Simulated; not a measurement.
**BH3: a single-point run**

Aim: the field gradients at the nuclei of BH3, from a sound single-point run.

Program: an electronic-structure code. Level of theory: Kohn-Sham DFT, with the functional, basis and potentials that each input names (as first typed). These are calculated values, not measurements.

### 1 The starting structure

Symmetry: P2_1/c, No. 14, monoclinic system. The conventional cell has a = 4.404 Å, b = 6.501 Å, c = 6.244 Å, α = 90.00°, β = 117.40°, γ = 90.00°. B (site symmetry 1) has 4 H at 1.16 to 1.33 Å as nearest neighbours. H (site symmetry 1) has 1 B at 1.16 Å as nearest neighbours. Around H (site symmetry 1) lie 2 B at 1.32 to 1.33 Å. H (site symmetry 1) has 1 B at 1.17 Å as nearest neighbours.

As a file:

```cif
data_structure
_symmetry_space_group_name_H-M 'P2_1/c'
_symmetry_Int_Tables_number 14
_cell_length_a 4.4043
_cell_length_b 6.5007
_cell_length_c 6.2445
_cell_angle_alpha 90.000
_cell_angle_beta 117.395
_cell_angle_gamma 90.000
_cell_volume 158.74
loop_
_atom_site_label
_atom_site_type_symbol
_atom_site_symmetry_multiplicity
_atom_site_Wyckoff_symbol
_atom_site_fract_x
_atom_site_fract_y
_atom_site_fract_z
_atom_site_occupancy
B1 B 4 e 0.64302 0.54129 0.64507 1
H1 H 4 e 0.59400 0.49300 0.80600 1
H2 H 4 e 0.35900 0.62600 0.47900 1
H3 H 4 e 0.87200 0.64600 0.66900 1
```

### 2 Running it

File input.yaml:

```yaml
crystal:
  lattice:
    - [4.4043, 0.0, 0.0]
    - [0.0, 6.5007, 0.0]
    - [-2.87322, 0.0, 5.54417]
  atoms:
    - { symbol: B, position: [0.64302, 0.54129, 0.64507] }
    - { symbol: B, position: [0.35698, 0.04129, 0.85493] }
    - { symbol: B, position: [0.35698, 0.45871, 0.35493] }
    - { symbol: B, position: [0.64302, 0.95871, 0.14507] }
    - { symbol: H, position: [0.594, 0.493, 0.806] }
    - { symbol: H, position: [0.406, 0.993, 0.694] }
    - { symbol: H, position: [0.406, 0.507, 0.194] }
    - { symbol: H, position: [0.594, 0.007, 0.306] }
    - { symbol: H, position: [0.359, 0.626, 0.479] }
    - { symbol: H, position: [0.641, 0.126, 0.021] }
    - { symbol: H, position: [0.641, 0.374, 0.521] }
    - { symbol: H, position: [0.359, 0.874, 0.979] }
    - { symbol: H, position: [0.872, 0.646, 0.669] }
    - { symbol: H, position: [0.128, 0.146, 0.831] }
    - { symbol: H, position: [0.128, 0.354, 0.331] }
    - { symbol: H, position: [0.872, 0.854, 0.169] }
kpoints:
  mp_grid: { grid: [7, 5, 5] }
scf:
  occupations: { method: fermi_dirac, width: 0.02 }
  max_iter: 60
hamiltonian:
  xc: pbe
  pseudopotentials: { kind: paw }
  hubbard: { sites: [{ species: H, l: f, u_eff: 4.0 }] }
output:
  forces: true
  stress: true
  populations: true
  efg:
    quadrupole_moments_barn: { B: 0.04059, H: 0.00285783 }
    contact_densities: true
```

The run is started by

```sh
> dft run input.yaml --threads 1 --pin off --max-ram 2560MiB --backend cpu --events-out ev --progress --plain --runs-dir out
```

Output:

```text
Error: inconsistent input (hamiltonian.hubbard.sites[].l, hamiltonian.hubbard.sites[].shell): the file of H doesn't list 4f, and it can't be added: PBE doesn't bind the shell 4f of the free atom, whose level lies at +1.14 eV. Type an atom or ion with it (hamiltonian.pseudopotentials.projection_atoms), take another file or name another shell
```

Wall time 0.04 s (1 thread of Arm Neoverse V2, shared host); peak memory 0.07 GiB.

### 3 Diagnosis

The program refused the input before any cycle. It says: «inconsistent input (hamiltonian.hubbard.sites[].l, hamiltonian.hubbard.sites[].shell): the file of H doesn't list 4f, and it can't be added: PBE doesn't bind the shell 4f of the free atom, whose level lies at +1.14 eV ...»

Look at the input: hamiltonian.hubbard.sites is [{species: H, l: f, u_eff: 4.0}]. The Hubbard term names a species or shell that the system's potentials don't have.

What to do: delete hamiltonian.hubbard.sites.

### 4 Again, with the input mended

Level of this run: DFT, PBE, plane-wave PAW, default files, scalar-relativistic.

Besides the cure, the input differs in scf.max_iter.

input.yaml, as its differences from that of step 2:

```diff
@@ -26,3 +26,2 @@
   occupations: { method: fermi_dirac, width: 0.02 }
-  max_iter: 60
 hamiltonian:
@@ -30,3 +29,2 @@
   pseudopotentials: { kind: paw }
-  hubbard: { sites: [{ species: H, l: f, u_eff: 4.0 }] }
 output:
```

The run is started by

```sh
> dft run input.yaml --threads 1 --pin off --max-ram 2560MiB --backend cpu --events-out ev --progress --plain --runs-dir out
```

From the output:

```text
[...]
Basis set: ecut = 420 eV, 3119 PW (Γ), exchange–correlation on 60×90×90 points (8 copies of the dense FFT grid, shifted against one another)
[...]
k-points: 54 of 175
[...]
SCF iter   1: F=—  HF=-814.584179 eV  |F-HF|=—  |Δ(HF+E_count)|=         —  Δρ=1.68e-3  dr2=1.42e-3  ethr=1.77e-3  ⟨swp⟩=6.2  Hψ=8148  notcnv=0  defer=83
preconditioner: auto → Resta (q_TF=auto, 1.991 Å⁻¹)  ε∞=2.2  [insulator: Δε(μ)=5.484 eV  Ē_g=13.333 eV  σ=0.020 eV  W_gap=1.00  n_scr=22 (ndim 8)  ℏωp=14.4 eV  f_vac=0.022  D(μ)=0.00/eV (n_scr^D=0)  ε∞_Penn≈2.2]
SCF iter   2: F=—  HF=-814.588768 eV  |F-HF|=—  |Δ(HF+E_count)|=   4.59e-3  Δρ=9.30e-4  dr2=4.71e-4  ethr=5.94e-6  ⟨swp⟩=2.2  Hψ=2740  notcnv=0  defer=608
[...]
SCF iter   5: F=—  HF=-814.590759 eV  |F-HF|=—  |Δ(HF+E_count)|=   4.08e-6  Δρ=1.11e-5  dr2=3.00e-7  ethr=1.18e-8  ⟨swp⟩=2.0  Hψ=1552  notcnv=0  defer=608
SCF iter   6: F=-814.590759 eV  HF=-814.590759 eV  |F-HF|=1.06e-8  |Δ(HF+E_count)|=   5.61e-8  Δρ=3.18e-6  dr2=2.17e-8  ethr=4.17e-10  ⟨swp⟩=10.3  Hψ=8479  notcnv=0
[...]
SCF converged after 6 iterations
Free energy (F): -814.590759 eV
[...]
E sigma→0 (E₀):  -814.590759 eV
Fermi energy:    -1.014407 eV
[...]
  P = ⅓ Tr σ = 2.5062 GPa (25.062 kbar)
[...]
```

It took 13 s on 1 thread of Arm Neoverse V2, shared host; peak memory 0.47 GiB.

Like atoms gathered into sites:

| site | atoms | first shell | V_zz (10²¹ V/m²) | η | C_Q (MHz) |
| --- | --- | --- | --- | --- | --- |
| B | 1, 2, 3, 4 | 4 H at 1.16–1.33 Å, 1 B at 1.75 Å | 2.97 | 0.87 | 2.91 (¹¹B) |
| H5 | 5, 6, 7, 8 | 1 B at 1.16 Å | 2.27 | 0.04 | 0.157 (²H) |
| H9 | 9, 10, 11, 12 | 2 B at 1.32–1.33 Å, angle 82° | -1.24 | 0.17 | -0.086 (²H) |
| H13 | 13, 14, 15, 16 | 1 B at 1.17 Å | 2.24 | 0.03 | 0.155 (²H) |

Conventions: |V_zz| ≥ |V_yy| ≥ |V_xx|, η = (V_xx − V_yy)/V_zz, C_Q = eQV_zz/h. Nuclear quadrupole moments: year-2017 set (Pyykkö).

### 5 What came out

| quantity | value |
| --- | --- |
| first try | refused |
| cause | U on a missing shell |
| second try | converged, 6 SCF cycles |
| energy (zero set by the potentials) | -814.5908 eV |
| pressure | 2.51 GPa |
| gap on the mesh | 5.49 eV |
| largest force | 0.823 eV/Å |
| largest V_zz in size | 2.97 × 10²¹ V/m² at B |

In words: With the input mended the run converges in 6 SCF cycles. The largest force in the second run is 0.823 eV/Å, so the atoms are not at their relaxed places.

The gaps are Kohn-Sham values of a semilocal functional, not quasiparticle or optical gaps. Such gaps usually fall short of the measured ones.
